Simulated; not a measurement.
A 6-atom cell of BiOBr started from a crystallographic database at its r2SCAN+rVV10 geometry, run in a plane-wave code at 4 levels of theory. No spin polarisation and no zero-point or thermal motion.

The r2SCAN input:
```yaml
crystal:
  lattice:
    - [3.919363422, 0.0, 0.0]
    - [0.0, 3.919363422, 0.0]
    - [0.0, 0.0, 8.1585552492]
  atoms:
    - { symbol: Bi, position: [0.0, 0.5, 0.1525373243] }
    - { symbol: Bi, position: [0.5, 0.0, 0.8474626757] }
    - { symbol: Br, position: [0.0, 0.5, 0.6575650718] }
    - { symbol: Br, position: [0.5, 0.0, 0.3424349282] }
    - { symbol: O, position: [0.0, 0.0, 0.0] }
    - { symbol: O, position: [0.5, 0.5, 0.0] }
kpoints:
  mp_grid: { grid: [6, 6, 4] }
  band_path:
    path:
      - [0.0, 0.0, 0.0]
      - [0.0, 0.5, 0.0]
      - [0.5, 0.5, 0.0]
      - [0.0, 0.0, 0.5]
      - [0.0, 0.5, 0.5]
      - [0.5, 0.5, 0.5]
      - [0.0, 0.401042, -0.5]
    npoints: 1
hamiltonian:
  xc: r2scan
scf:
  occupations: { method: fixed }
  n_extra_bands: 5
output:
  forces: true
  stress: true
  eigenvalues: true
  write_density: true
  write_potential: true
  elf: true
  volumetric_format: npy
```

Main results, then, where recorded, the levels near the gap in eV from the Fermi energy (columns number the bands from 0), one row a point of the path (Γ, X, M, Z, R, A, Z–R (0.80)):
```
Crystal: 6 atoms, lattice volume = 125.327 Å³
Symmetry: 16 space group operations
Space group: P4/nmm (ITA 129)
```
```
Basis set: ecut = 500 eV, 3165 PW (Γ)
k-points: 30 of 144
SCF 1 converged in 7 iterations: F = -31547.227380 eV  dr2 = 1.33e-8
Free energy (F): -31547.227380 eV
Fermi energy:    7.097971 eV
--- Forces (eV/Å), atoms counted from 1 ---
  atom   1  Bi      0.00000      0.00000      0.00232
  atom   2  Bi      0.00000      0.00000    -0.00232
  atom   3  Br      0.00000      0.00000    -0.00082
  atom   4  Br      0.00000      0.00000      0.00082
  atom   5  O       0.00000      0.00000      0.00000
  atom   6  O       0.00000      0.00000      0.00000
--- Stress (GPa, compression-positive) ---
        1.177816       0.000000       0.000000
        0.000000       1.177816       0.000000
        0.000000       0.000000       1.229511
  P = ⅓ Tr σ = 1.1950 GPa (11.950 kbar)
```
```tsv
band_23	band_24	band_25	band_26	band_27	band_28	band_29	band_30
-1.029	-1.029	-0.831	-0.831	-0.634	2.830	3.680	5.482
-1.048	-0.570	-0.570	-0.099	-0.099	4.886	4.886	5.387
-1.201	-1.087	-1.087	-0.805	-0.805	3.888	3.888	5.662
-1.248	-0.952	-0.535	-0.535	-0.162	2.608	3.059	5.326
-0.887	-0.578	-0.578	-0.069	-0.069	4.728	4.728	5.427
-1.884	-1.101	-1.101	-1.087	-1.087	4.507	4.507	5.847
-0.786	-0.741	-0.486	-0.365	0.057	4.690	4.989	5.307
```

r2SCAN gives an indirect gap of 2.55 eV, from Z–R (0.80 of the way from Z) to Z; the least direct gap is 2.77 eV at Z.

HSE06. Against the first input these blocks differ (the band path and keys that only write files left aside):
```yaml
kpoints:
  mp_grid: { grid: [4, 4, 2] }
hamiltonian:
  xc: hse06
```

```
Basis set: ecut = 420 eV, 2443 PW (Γ)
k-points: 12 of 32
SCF 1 stopped early in 4 iterations: F = -31496.013336 eV  dr2 = 5.14e-5
Exchange kernel: α = 0.2500, screened, ω = 0.2079 Å⁻¹, Wigner–Seitz truncation, v(0) = 1034.0617 eV·Å³, q-mesh 4×4×2
SCF 2 stopped early in 7 iterations: F = -31506.462006 eV  dr2 = 8.80e-6
hybrid outer 1: dexx = +2.339e-2 eV, tail = 9.32e-5 eV
SCF 3 converged in 5 iterations: F = -31506.461691 eV  dr2 = 1.97e-10
hybrid outer 2: dexx = +1.340e-6 eV, tail = 2.25e-8 eV, Δε = 3.09e-3 eV, ΔF = 2.48e-3 eV/Å
Free energy (F): -31506.461691 eV
Fermi energy:    6.634674 eV
--- Forces (eV/Å), atoms counted from 1 ---
  atom   1  Bi      0.00000      0.00000    -0.18197
  atom   2  Bi      0.00000      0.00000      0.18197
  atom   3  Br      0.00000      0.00000      0.06794
  atom   4  Br      0.00000      0.00000    -0.06794
  atom   5  O       0.00000      0.00000      0.00000
  atom   6  O       0.00000      0.00000      0.00000
--- Stress (GPa, compression-positive) ---
        0.166873       0.000000       0.000000
        0.000000       0.166873       0.000000
        0.000000       0.000000       0.680562
  P = ⅓ Tr σ = 0.3381 GPa (3.381 kbar)
```
```tsv
band_23	band_24	band_25	band_26	band_27	band_28	band_29	band_30
-1.043	-1.043	-0.827	-0.827	-0.606	3.419	4.305	6.160
-1.103	-0.543	-0.543	-0.025	-0.025	5.482	5.482	6.057
-1.282	-1.272	-1.272	-0.817	-0.817	4.474	4.474	6.357
-1.288	-1.042	-0.516	-0.516	-0.106	3.190	3.635	5.994
-0.929	-0.550	-0.550	0.000	0.000	5.305	5.305	6.102
-2.008	-1.281	-1.281	-1.135	-1.135	5.128	5.128	6.590
-0.802	-0.723	-0.455	-0.333	0.147	5.251	5.602	5.980
```

The HSE06 gap is indirect, 3.04 eV (Z–R (0.80 of the way from Z) to Z), below the direct gap of 3.30 eV at Z. With the atoms held, the mean pressure is +0.3 GPa (compression positive). The stress of a hybrid is loosely converged here.

PBE0. Against the first input these blocks differ (the band path and keys that only write files left aside):
```yaml
kpoints:
  mp_grid: { grid: [4, 4, 2] }
hamiltonian:
  xc: pbe0
```

```
Basis set: ecut = 420 eV, 2443 PW (Γ)
k-points: 12 of 32
SCF 1 stopped early in 4 iterations: F = -31496.013449 eV  dr2 = 4.92e-5
Exchange kernel: α = 0.2500, full range, Wigner–Seitz truncation, v(0) = 8649.6127 eV·Å³, q-mesh 4×4×2
SCF 2 stopped early in 8 iterations: F = -31500.283567 eV  dr2 = 2.48e-6
hybrid outer 1: dexx = +3.420e-2 eV, tail = 8.85e-5 eV
SCF 3 converged in 5 iterations: F = -31500.283303 eV  dr2 = 7.03e-10
hybrid outer 2: dexx = +1.851e-6 eV, tail = 3.59e-8 eV, Δε = 3.19e-3 eV, ΔF = 4.69e-3 eV/Å
Free energy (F): -31500.283303 eV
Fermi energy:    6.277496 eV
--- Forces (eV/Å), atoms counted from 1 ---
  atom   1  Bi      0.00000      0.00000    -0.18480
  atom   2  Bi      0.00000      0.00000      0.18480
  atom   3  Br      0.00000      0.00000      0.06177
  atom   4  Br      0.00000      0.00000    -0.06177
  atom   5  O       0.00000      0.00000      0.00000
  atom   6  O       0.00000      0.00000      0.00000
--- Stress (GPa, compression-positive) ---
        0.151444       0.000000       0.000000
        0.000000       0.151444       0.000000
        0.000000       0.000000       0.602358
  P = ⅓ Tr σ = 0.3017 GPa (3.017 kbar)
```
```tsv
band_23	band_24	band_25	band_26	band_27	band_28	band_29	band_30
-1.063	-1.063	-0.844	-0.844	-0.622	4.108	5.006	6.884
-1.132	-0.556	-0.556	-0.024	-0.024	6.189	6.189	6.772
-1.314	-1.296	-1.296	-0.834	-0.834	5.175	5.175	7.074
-1.312	-1.072	-0.528	-0.528	-0.106	3.873	4.318	6.714
-0.952	-0.563	-0.563	0.000	0.000	6.006	6.006	6.818
-2.046	-1.314	-1.314	-1.163	-1.163	5.845	5.845	7.315
-0.823	-0.738	-0.466	-0.347	0.156	5.942	6.319	6.696
```

With PBE0 the valence top lies at Z–R (0.80 of the way from Z) and the conduction bottom at Z, 3.72 eV higher; the smallest vertical gap, at Z, is 3.98 eV. With the atoms held, the mean pressure is +0.3 GPa (compression positive). The stress of a hybrid is loosely converged here.

**Question.** Another run on the same cell gave
```
Basis set: ecut = 500 eV, 3165 PW (Γ)
k-points: 12 of 32
SCF 1 stopped early in 5 iterations: F = -31547.212067 eV  dr2 = 4.11e-4
SCF 2 stopped early in 6 iterations: F = -31539.845230 eV  dr2 = 6.41e-6
hybrid outer 1: dexx = +1.807e-2 eV, tail = 6.95e-5 eV
SCF 3 converged in 5 iterations: F = -31539.845202 eV  dr2 = 5.19e-10
hybrid outer 2: dexx = +1.446e-6 eV, tail = 1.89e-8 eV, Δε = 2.90e-3 eV, ΔF = 1.32e-2 eV/Å
SCF 4 converged in 2 iterations: F = -31539.845202 eV  dr2 = 1.41e-10
hybrid outer 3: dexx = +4.275e-10 eV, tail = 3.53e-10 eV, Δε = 3.66e-5 eV, ΔF = 3.28e-4 eV/Å
Free energy (F): -31539.845202 eV
Fermi energy:    6.077151 eV
--- Forces (eV/Å), atoms counted from 1 ---
  atom   1  Bi      0.00000      0.00000    -0.38025
  atom   2  Bi      0.00000      0.00000      0.38025
  atom   3  Br      0.00000      0.00000      0.08053
  atom   4  Br      0.00000      0.00000    -0.08053
  atom   5  O       0.00000      0.00000      0.00000
  atom   6  O       0.00000      0.00000      0.00000
--- Stress (GPa, compression-positive) ---
       -1.054406       0.000000       0.000000
        0.000000      -1.054406       0.000000
        0.000000       0.000000      -0.696500
  P = ⅓ Tr σ = -0.9351 GPa (-9.351 kbar)
```
```tsv
band_23	band_24	band_25	band_26	band_27	band_28	band_29	band_30
-1.083	-1.083	-0.852	-0.852	-0.600	4.409	5.281	7.196
-1.160	-0.570	-0.570	-0.027	-0.027	6.523	6.523	7.077
-1.404	-1.329	-1.329	-0.856	-0.856	5.481	5.481	7.400
-1.334	-1.123	-0.540	-0.540	-0.103	4.151	4.630	7.026
-0.989	-0.576	-0.576	0.000	0.000	6.343	6.343	7.123
-2.089	-1.404	-1.404	-1.178	-1.178	6.153	6.153	7.633
-0.849	-0.752	-0.480	-0.351	0.158	6.287	6.646	7.001
```
Which level of theory and mesh gave it?

**Answer.** It is r2SCAN0, judged by the exchange loop and the size of the gap (a near hybrid could fit too), on 4×4×2; the blocks that differ from the first input, but for the band path:
```yaml
kpoints:
  mp_grid: { grid: [4, 4, 2] }
hamiltonian:
  xc: r2scan0
```
r2SCAN0 gives an indirect gap of 3.99 eV, from Z–R (0.80 of the way from Z) to Z; the least direct gap is 4.25 eV at Z. With the atoms held, the mean pressure is -0.9 GPa (compression positive). (The program warns that its thresholds are loose for a hybrid's stress.)

The hybrids run on coarser meshes, which limits their stresses and small splittings of levels.

Totals of different functionals can't be compared.

Spin-orbit coupling is left out; in compounds of Pb, Bi, Tl or Hg it can lower a gap by up to about 1 eV, split its edges or invert the bands.

The meshes of the hybrids are coarse, so their gaps aren't converged to the digits shown.

Timing: 7 timed runs behind this (inputs of 6 atoms) took 5.8 to 74 s of wall time each (median 26 s), on 2 threads of AMD EPYC 7R13 (Zen 3), plus one NVIDIA H100 GPU for 3 of the runs. For example: PBE band structure, 5.8 s on 2 threads; r2SCAN single point, 7.1 s on 2 threads; PBE0 single point, 26 s on one NVIDIA H100 GPU, with 2 threads; HSE06 single point, 34 s on one NVIDIA H100 GPU, with 2 threads; r2SCAN0 single point, 36 s on one NVIDIA H100 GPU, with 2 threads; r2SCAN+rVV10 relaxation, 74 s on 2 threads. Launch command of the longest: `dft run input.yaml --threads 2 --pin off --max-ram 29491MiB --backend cpu --events-out ev --progress --plain --runs-dir out`. Each time covers all that its run computed. The hosts were shared with other jobs. The program was a development build.
